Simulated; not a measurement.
Bands of Ti2Cd

```
Ti Cd
1.0
    -1.43250    1.43250    6.71000
     1.43250   -1.43250    6.71000
     1.43250    1.43250   -6.71000
Ti Cd
2 1
Direct
  0.32400 0.32400 0.00000
  0.67600 0.67600 0.00000
  0.00000 0.00000 0.00000
```

Atom numbers follow the list: Ti1, Ti2, Cd3.

The cell is COD entry 1525205, as deposited and not checked against the literature; nothing was relaxed.

These are results of DFT, PBE, all-electron LAPW, scalar-relativistic, not measurements.

Sampling and basis: a Γ-centred 16×16×16 k mesh, Fermi–Dirac smearing of 0.08 eV, basis error target 1 meV/atom, no spin polarisation.

Points in fractions of the reciprocal vectors of this cell: Γ (0, 0, 0), X (0, 0, 0.5), P (0.25, 0.25, 0.25), N (0, 0.5, 0), M (0.5, 0.5, -0.5), S (0.261, 0.739, -0.261), S0 (-0.261, 0.261, 0.261). The path joins them by straight lines in the order Γ–X–P–N–Γ–M–S–S0–Γ; legs that retrace an earlier one aren't tabulated. Energies are in eV from the Fermi level.

(1) Is there a gap?

(2) List the levels between -14 and 1 eV at the symmetry points.

Answers

(1) none: bands cross the Fermi level, a metal.

(2) 
Γ: -9.65, -9.24, -8.25 (×2), -7.97, -7.58, -3.59, -3.21, -1.41, -0.67, 0.02
X: -9.48, -8.94 (×2), -8.24, -7.50, -2.13, -2.04, -1.39, -0.96, -0.03
P: -9.48, -8.94 (×2), -8.24, -7.50, -2.13, -2.04, -1.23 (×2), 0.57 (×2)
N: -9.28, -9.12, -8.49, -8.24, -8.17, -2.87, -2.66, -1.65, -1.35, -0.52, 0.30, 0.32
M: -9.65, -9.24, -8.25 (×2), -7.97, -7.18, -5.33, -1.99, -1.38, -0.01, 0.13
S: -9.28, -9.12, -8.49, -8.25, -8.17, -3.16, -2.23, -1.89, -0.96, -0.94, 0.24, 0.38
S0: -9.28, -9.12, -8.49, -8.25, -8.17, -3.16, -2.23, -1.89, -0.96, -0.94, 0.24, 0.38

Cost: the run behind this (3 atoms in its input) needed 2.2 min of wall time on one thread of Arm Neoverse V2, with a peak memory of 1.4 GiB. The command was `dft run input.yaml --threads 1 --pin off --max-ram 4096MiB --backend cpu --events-out ev --progress --plain --runs-dir out`. The host was shared, so the time is rough. The program was a development build.
